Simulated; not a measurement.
CSO:

```
S O C
1.0
     3.29399    1.90179    2.02352
    -3.29399    1.90179    2.02352
     0.00000   -3.80357    2.02352
S O C
1 1 1
Direct
  0.54100 0.54100 0.54100
  0.99149 0.99149 0.99149
  0.79770 0.79770 0.79770
```

The cell comes from a database or a generator and needn't be the stable form of this composition.

Base run:

| Property | Result |
| --- | --- |
| Program | unnamed code |
| Functional | PBEsol |
| Potentials or basis | built-in PAW |
| Cutoff | 420 eV (not typed: the program's choice for these potentials) |
| k mesh | 7 × 7 × 7 |
| Occupations | fermi-dirac, width 0.05 eV |
| Spin | no spin polarisation |

Its results: band gap on the k mesh 4.91 eV, indirect (least direct gap 5.04 eV); pressure -0.6 GPa; largest force 1.053 eV/Å.

Question: The run is repeated on the same cell with these changes: functional from PBEsol to r2SCAN; cutoff from 420 eV (not typed: the program's choice for these potentials) to 500 eV (not typed: the program's choice for these potentials). What comes out?

Answer: Band gap on the k mesh 5.37 eV, indirect (least direct gap 5.50 eV); pressure -1.7 GPa; largest force 1.590 eV/Å.

r2SCAN gives the wider gap, since meta-GGAs in the generalised Kohn-Sham scheme recover part of the derivative discontinuity.

Caveats: the PAW data sets come from PBE, with cores solved anew for the run's functional, which leaves a small shift of forces and pressure; forces of over 1 eV/Å show positions far from the minimum, so gaps and moduli don't describe the material at rest.

Wall times with 3 atoms in the input: PBEsol band structure, 6 s; r2SCAN band structure, 9.7 s. They ran on 2 threads of AMD EPYC 7R13 (Zen 3). Launch command: `dft run input.yaml --threads 2 --pin off --max-ram 5632MiB --backend cpu --events-out ev --progress --plain --runs-dir out`. This isn't a like-for-like benchmark. The hosts were shared, and the program was a development build.
